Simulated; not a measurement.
**NiI₂: experiment and calculation**

**The experiment to reproduce.**

From “Effects of Pressure on the Electronic and Magnetic Properties of Bulk NiI2”, 2023, arxiv:2306.04729, for a bulk crystal of NiI2 at 300 K: lattice constant a 3.922 Å; lattice constant c 19.808 Å.

The runs below are set against these values where they give the same quantity.

The calculation used an electronic-structure code, DFT PBE+D3(BJ), scalar-relativistic, plane waves, PAW.

Cutoff 420 eV; k points 12×12×12 on the computed 3-atom cell (Γ-centred); Gaussian smearing, width 0.10 eV; collinear spin from starting moments 1.37 0.25 0.25 μB.

Relaxed structure, symmetry kept:

```
Ni I
1.0
     1.95138    1.12663    6.46104
    -1.95138    1.12663    6.46104
     0.00000   -2.25326    6.46104
Ni I
1 2
Direct
  0.00000 0.00000 0.00000
  0.25546 0.25546 0.25546
  0.74454 0.74454 0.74454
```

| Quantity | Value |
| --- | --- |
| Space group | R-3m (No. 166) |
| Volume per atom | 28.41 Å³ |
| Kohn–Sham band gap | 0.04 eV |
| Löwdin character of the top 1 eV of the valence band | I 5p 63 %, Ni 3d 35 % |
| Löwdin character of the lowest 1 eV of the conduction band | Ni 3d 58 %, I 5p 39 % (semilocal functionals without a Hubbard U place empty 3d levels too low) |
| Bader charges (e) | Ni (1 in the cell) 0.51, I (2 in the cell) -0.26 |
| Total moment | 1.99 μB per cell |
| Site moments (μB; atoms counted from 1 over the whole cell) | Ni (atom 1) 1.25, I (atom 2) 0.23, I (atom 3) 0.23 |

Spin-orbit coupling is left out, which matters for the bands of heavy elements. The cell holds one magnetic atom, so it can only be ferromagnetic; an antiferromagnetic order may lie lower.

Only this magnetic start was tried.

Measured lattice constant a of NiI2: 3.922 Å (300 K; quoted in the paper above). This calculation gives 3.903 Å (-0.5 %). Measured lattice constant c of NiI2: 19.808 Å (300 K; quoted in the paper above). This calculation gives 19.383 Å (-2.1 %). The calculation is for 0 K without zero-point motion. The calculated magnetic order may not be the real one, and cell, gap and energy hang on it, so these differences aren't the functional's alone.

Timing: a run of the calculation behind this (3 atoms in its input, 3 SCF iterations) took 99 s of wall time on one thread of Intel Xeon 6975P-C (Granite Rapids). The command was `dft run input.yaml --threads 1 --pin off --max-ram 2560MiB --backend cpu --events-out ev --progress --plain --runs-dir out`. The host was shared with other jobs. The program was a development build.
